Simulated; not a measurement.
The system is LiBr.

```
Br Li
1.0
     0.00000    2.75065    2.75065
     2.75065    0.00000    2.75065
     2.75065    2.75065    0.00000
Br Li
1 1
Direct
  0.50000 0.50000 0.50000
  0.00000 0.00000 0.00000
```

Program: an electronic-structure code. Alike in all runs: task single point; potentials or basis all-electron LAPW, scalar-relativistic; no spin polarisation; cell as given; k mesh 8 × 8 × 8; basis error allowed 0.001 eV/atom.

Order these runs on this cell by their band gap on the k mesh, lowest first.
A. level PBEsol; cutoff (eV) 141; smearing gaussian 0.1 eV
B. level PBE; cutoff (eV) 142; smearing gaussian 0.05 eV
C. level RPBE; cutoff (eV) 141; smearing gaussian 0.02 eV

A (4.76 eV), B (4.94 eV), C (5.16 eV).

Time and hardware: 3 timed runs behind this (inputs of 2 atoms) took 2.8 to 3.3 s of wall time each, on one thread of Arm Neoverse V1. The hosts were shared with other jobs. The program was a development build.
